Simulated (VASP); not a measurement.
# TePt (P1) in VASP: convergence with empty bands

Aim: find how far empty bands must go before the results for TePt settle, at LDA. This setting moves, with any that are tied to it; all else stays.

All numbers are computed with VASP 6.6.1; they aren't measurements. Logs are shortened: lines on timing, memory, paths and dates and some standing lists are left out, and cuts for length are marked.

## 1. The cell of the first run

The typed cell holds 4 atoms: a = 7.043 Å, b = 7.043 Å, c = 7.043 Å, α = 32.68°, β = 32.68°, γ = 32.68°.

The cell isn't the ideal one: atoms moved at random, drawn with an rms of 0.02 Å.

## 2. With empty bands 1

INCAR reads:

```
PREC     = Accurate       # precision mode
ENCUT    = 500            # plane-wave cutoff, eV
EDIFF    = 1E-7           # SCF threshold, eV
ISMEAR   = 0              # smearing method
SIGMA    = 0.02           # smearing width, eV
LREAL    = F              # projectors in reciprocal space
LASPH    = T              # aspherical terms in the spheres
NELM     = 100            # most SCF steps
ALGO     = Normal         # electronic algorithm
ISIF     = 2              # what is computed and relaxed
LWAVE    = F              # write WAVECAR
LCHARG   = F              # write CHGCAR
NBANDS   = 17             # bands
```

KPOINTS reads:

```
regular mesh
0
Gamma
  6 6 6
```

POSCAR reads:

```
TePt
1.0
    1.9815661262      1.1440577364      6.6610334788
   -1.9815661262      1.1440577364      6.6610334788
    0.0000000000     -2.2881154728      6.6610334788
Pt Te
2 2
Direct
    0.1288890000      0.1266050000      0.1323430000
    0.8654360000      0.8740110000      0.8714250000
    0.4092060000      0.3985150000      0.3999340000
    0.5987110000      0.5961890000      0.5990870000
```

Potentials or basis: VASP PAW LDA potentials, release 64 (Pt, Te).

Started as:

```
$ cat potpaw_LDA.64/Pt/POTCAR potpaw_LDA.64/Te/POTCAR > POTCAR
$ mpirun -np 1 vasp_std > vasp.out
```

Run time: 8.9 min. Hardware: 1 thread of Intel Xeon Platinum 8559C (Emerald Rapids), shared host; peak memory 0.41 GiB.

Results:

| Quantity | Value |
| --- | --- |
| Free energy | -23.9925 eV |
| Pressure | -2.3 GPa |
| Largest force | 0.405 eV/Å |

## 3. With empty bands 2

INCAR: that of step 2 with these lines changed.

```diff
@@ -12,2 +12,2 @@
 LCHARG   = F              # write CHGCAR
-NBANDS   = 17             # bands
+NBANDS   = 18             # bands
```

KPOINTS is that of step 2.

POSCAR is that of step 2.

Potentials or basis: VASP PAW LDA potentials, release 64 (Pt, Te).

Started as:

```
$ cat potpaw_LDA.64/Pt/POTCAR potpaw_LDA.64/Te/POTCAR > POTCAR
$ mpirun -np 1 vasp_std > vasp.out
```

Run time: 7.3 min. Hardware: 1 thread of Intel Xeon Platinum 8559C (Emerald Rapids), shared host; peak memory 0.41 GiB.

What came out:

| Property | Result |
| --- | --- |
| Free energy | -23.9925 eV |
| Pressure | -2.3 GPa |
| Largest force | 0.405 eV/Å |
| Band gap on the k mesh | none (metal or under the smearing width) |

## 4. With empty bands 3

INCAR: that of step 3 with these lines changed.

```diff
@@ -12,2 +12,2 @@
 LCHARG   = F              # write CHGCAR
-NBANDS   = 18             # bands
+NBANDS   = 19             # bands
```

KPOINTS is that of step 3.

POSCAR is that of step 3.

Started as:

```
$ cat potpaw_LDA.64/Pt/POTCAR potpaw_LDA.64/Te/POTCAR > POTCAR
$ mpirun -np 1 vasp_std > vasp.out
```

Wall time 6.4 min (1 thread of Intel Xeon Platinum 8559C (Emerald Rapids), shared host); peak memory 0.42 GiB.

Results:

- Free energy: -23.9925 eV
- Pressure: -2.3 GPa
- Largest force: 0.405 eV/Å
- Band gap on the k mesh: none (metal or under the smearing width)

## 5. With empty bands 4

INCAR: that of step 4 with these lines changed.

```diff
@@ -12,2 +12,2 @@
 LCHARG   = F              # write CHGCAR
-NBANDS   = 19             # bands
+NBANDS   = 20             # bands
```

KPOINTS is that of step 4.

POSCAR is that of step 4.

Started as:

```
$ cat potpaw_LDA.64/Pt/POTCAR potpaw_LDA.64/Te/POTCAR > POTCAR
$ mpirun -np 1 vasp_std > vasp.out
```

Run time: 7.3 min. Hardware: 1 thread of Intel Xeon Platinum 8559C (Emerald Rapids), shared host; peak memory 0.42 GiB.

Results:

* Free energy: -23.9925 eV
* Pressure: -2.3 GPa
* Largest force: 0.405 eV/Å
* Band gap on the k mesh: none (metal or under the smearing width)

## 6. With empty bands 6

INCAR: that of step 5 with these lines changed.

```diff
@@ -12,2 +12,2 @@
 LCHARG   = F              # write CHGCAR
-NBANDS   = 20             # bands
+NBANDS   = 22             # bands
```

KPOINTS is that of step 5.

POSCAR is that of step 5.

Potentials or basis: VASP PAW LDA potentials, release 64 (Pt, Te).

Started as:

```
$ cat potpaw_LDA.64/Pt/POTCAR potpaw_LDA.64/Te/POTCAR > POTCAR
$ mpirun -np 1 vasp_std > vasp.out
```

Run time: 7.5 min. Hardware: 1 thread of Intel Xeon Platinum 8559C (Emerald Rapids), shared host; peak memory 0.43 GiB.

Results:

```yaml
Free_energy: -23.9925 eV
Pressure: -2.3 GPa
Largest_force: 0.405 eV/Å
Band_gap_on_the_k_mesh: none (metal or under the smearing width)
```

## 7. With empty bands 10

INCAR: that of step 6 with these lines changed.

```diff
@@ -12,2 +12,2 @@
 LCHARG   = F              # write CHGCAR
-NBANDS   = 22             # bands
+NBANDS   = 26             # bands
```

KPOINTS is that of step 6.

POSCAR is that of step 6.

Started as:

```
$ cat potpaw_LDA.64/Pt/POTCAR potpaw_LDA.64/Te/POTCAR > POTCAR
$ mpirun -np 1 vasp_std > vasp.out
```

It took 8.2 min on 1 thread of Intel Xeon Platinum 8559C (Emerald Rapids), shared host; peak memory 0.45 GiB.

Results:

* Free energy: -23.9925 eV
* Pressure: -2.3 GPa
* Largest force: 0.405 eV/Å
* Band gap on the k mesh: none (metal or under the smearing width)

## 8. With empty bands 16

INCAR: that of step 7 with these lines changed.

```diff
@@ -12,2 +12,2 @@
 LCHARG   = F              # write CHGCAR
-NBANDS   = 26             # bands
+NBANDS   = 32             # bands
```

KPOINTS is that of step 7.

POSCAR is that of step 7.

Potentials or basis: VASP PAW LDA potentials, release 64 (Pt, Te).

Started as:

```
$ cat potpaw_LDA.64/Pt/POTCAR potpaw_LDA.64/Te/POTCAR > POTCAR
$ mpirun -np 1 vasp_std > vasp.out
```

OUTCAR:

```text
PREC = Accurate
   ENCUT = 500
   EDIFF = 1E-7
   ISMEAR = 0
   LREAL = F
   LASPH = T
   NELM = 100
   ISIF = 2

 ion  position               nearest neighbor table
   1  0.129  0.127  0.132-   3 2.56   3 2.59   3 2.60   2 2.72   2 2.72   2 2.75   4 3.54   4 3.54
                             4 3.55
   2  0.865  0.874  0.871-   4 2.58   4 2.59   4 2.61   1 2.72   1 2.72   1 2.75   3 3.51   3 3.52
                             3 3.55
   3  0.409  0.399  0.400-   1 2.56   1 2.59   1 2.60   2 3.51   2 3.52   2 3.55   4 3.57   4 3.58
                             4 3.59
   4  0.599  0.596  0.599-   2 2.58   2 2.59   2 2.61   1 3.54   1 3.54   1 3.55   3 3.57   3 3.58
                             3 3.59

  LATTYP: Found a trigonal (rhomboedric) cell.
 ALAT       =     7.0430703122
 COS(alpha) =     0.8416846276

  Lattice vectors:

 A1 = (   1.9815661262,   1.1440577364,   6.6610334788)
 A2 = (  -1.9815661262,   1.1440577364,   6.6610334788)
 A3 = (   0.0000000000,  -2.2881154728,   6.6610334788)

Analysis of symmetry for initial positions (statically):
=====================================================================
 Subroutine PRICEL returns:
 Original cell was already a primitive cell.

 Routine SETGRP: Setting up the symmetry group for a
 trigonal (rhombohedral) supercell.

 Subroutine GETGRP returns: Found  1 space group operations
 (whereof  1 operations were pure point group operations)
 out of a pool of 12 trial point group operations.

[... 151 lines left out ...]
  energy-cutoff  :      500.00
  volume of cell :       90.60
 maximum number of plane-waves:      2316
 NGX is ok and might be reduce to    54
   NGX = 25   NGY = 25   NGZ = 25

 number of electron      32.0000000 magnetization

 Free energy of the ion-electron system (eV)
  ---------------------------------------------------
  ext. energy  EPLUGINS =         0.00000000
  ---------------------------------------------------
  free energy    TOTEN  =       -23.99254308 eV

  energy without entropy =      -23.99203377  energy(sigma->0) =      -23.99228843

 E-fermi :   8.3174     XC(G=0): -11.1042

 val. band max:        8.3112299184   @ k =  -0.3333   0.0000  -0.1667
 cond. band min:       8.3209978272   @ k =   0.1667   0.0000   0.3333
 fundamental gap:      0.0097679088
 Fermi energy:         8.3173901573

 k-point     1 :       0.0000    0.0000    0.0000
  band No.  band energies     occupation
      1      -5.0616      2.00000
      2      -3.5339      2.00000
      3       1.5103      2.00000
      4       2.7528      2.00000
      5       2.7695      2.00000
      6       3.4477      2.00000
[... 733 lines left out ...]
     27      19.3114      0.00000
     28      19.8839      0.00000

 [... further k-points ...]

 [bands above 28 left out]

------------------------ aborting loop because EDIFF is reached ----------------------------------------

  FORCE on cell =-STRESS in cart. coord.  units (eV):
  Direction    XX          YY          ZZ          XY          YZ          ZX
  --------------------------------------------------------------------------------------
  -------------------------------------------------------------------------------------
  Total       -1.1898968     -1.4552609     -1.2800853      0.0979894      0.1294680      0.1448270
  in kB      -21.0412004    -25.7336907    -22.6360221      1.7327672      2.2894104      2.5610063
  external PRESSURE =     -23.1369710 kB  Pullay stress =       0.0000000 kB

 VOLUME and BASIS-vectors are now :
 -----------------------------------------------------------------------------
  energy-cutoff  :      500.00
  volume of cell :       90.60
      direct lattice vectors                 reciprocal lattice vectors
     1.981566126  1.144057736  6.661033479     0.252325670  0.145680293  0.050042285
    -1.981566126  1.144057736  6.661033479    -0.252325670  0.145680293  0.050042285
     0.000000000 -2.288115473  6.661033479     0.000000000 -0.291360587  0.050042285

 POSITION                                       TOTAL-FORCE (eV/Angst)
 -----------------------------------------------------------------------------------
      0.00453     -0.01052      2.58340         0.033457      0.172764      0.364567
     -0.01699     -0.00389     17.39111         0.251205     -0.032131     -0.246332
      0.02118      0.00898      8.04423        -0.129211     -0.144886     -0.017644
      0.00500     -0.00375     11.94981        -0.155451      0.004252     -0.100591
 -----------------------------------------------------------------------------------
    total drift:                                0.000052      0.000027      0.000040

  FREE ENERGIE OF THE ION-ELECTRON SYSTEM (eV)
  ---------------------------------------------------
  free  energy   TOTEN  =       -23.9925430816 eV

  energy  without entropy=      -23.9920337715  energy(sigma->0) =      -23.99228843
```

stdout:

```text
POSCAR found type information on POSCAR PtTe
 POSCAR found :  2 types and       4 ions
 scaLAPACK will be used
 LDA part: xc-table for (Slater(with rela. corr.)+CA(PZ))
 , standard interpolation
 POSCAR, INCAR and KPOINTS ok, starting setup
 FFT: planning ... GRIDC
 FFT: planning ... GRID_SOFT
 FFT: planning ... GRID
 WAVECAR not read
 entering main loop
```

Run time: 10 min. Hardware: 1 thread of Intel Xeon Platinum 8559C (Emerald Rapids), shared host; peak memory 0.47 GiB.

What came out:

* Free energy: -23.9925 eV
* Pressure: -2.3 GPa
* Largest force: 0.405 eV/Å
* Band gap on the k mesh: none (metal or under the smearing width)

## 9. Result

```tsv
empty bands	energy less the tightest run, at zero smearing (meV/atom)	SCF cycles	CPU time (s)	peak memory (GiB)
1	0.00	15	540	0.41
2	0.00	15	440	0.41
3	0.00	15	390	0.42
4	0.00	15	440	0.42
6	0.00	15	450	0.43
10	0.00	15	490	0.45
16	0.00	14	630	0.47
```

Against the tightest run, the energy stays within 1 meV/atom from 1 on. The tightest run that finished is the yardstick and may itself not be fully converged.
